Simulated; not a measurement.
Crystal: BiBrO.

```
Bi Br O
1.0
     3.91600    0.00000    0.00000
     0.00000    3.91600    0.00000
     0.00000    0.00000    8.07700
Bi Br O
2 2 2
Cartesian
  1.9580 0.0000 6.8331
  0.0000 1.9580 1.2439
  1.9580 0.0000 2.8027
  0.0000 1.9580 5.2743
  1.9580 1.9580 0.0000
  0.0000 0.0000 0.0000
```

Base run:

* Program: an electronic-structure code
* Functional: r2SCAN
* Potentials or basis: built-in PAW
* Cutoff: 500 eV
* Density cutoff: 2000 eV
* k mesh: 5 × 5 × 3
* Occupations: fermi-dirac, width 0.05 eV
* Spin: spin-orbit coupling, no magnetisation

Its results: band gap on the k mesh 2.24 eV, indirect (least direct gap 2.48 eV); pressure 1.8 GPa; largest force 0.176 eV/Å.

The run is repeated on the same cell with these changes: functional from r2SCAN to LDA; cutoff from 500 eV to 420 eV; density cutoff from 2000 eV to 1680 eV. What comes out?

Band gap on the k mesh 1.73 eV, indirect (least direct gap 1.95 eV); pressure -2.2 GPa; largest force 0.188 eV/Å.

r2SCAN gives the wider gap, since meta-GGAs in the generalised Kohn-Sham scheme recover part of the derivative discontinuity.

Caveats: the PAW data sets come from PBE, with cores solved anew for the run's functional, which leaves a small shift of forces and pressure.

Not every run made on this cell is shown here.

Wall time of the runs with 6 atoms in the input: r2SCAN band structure with spin-orbit coupling, 1.7 min on 2 threads of AMD EPYC 9R45 (Zen 5); LDA band structure with spin-orbit coupling, 3.8 min on 2 threads of Arm Neoverse V1. Each time covers all that its run computed. The hosts were shared, so the times are rough. The program was a development build.
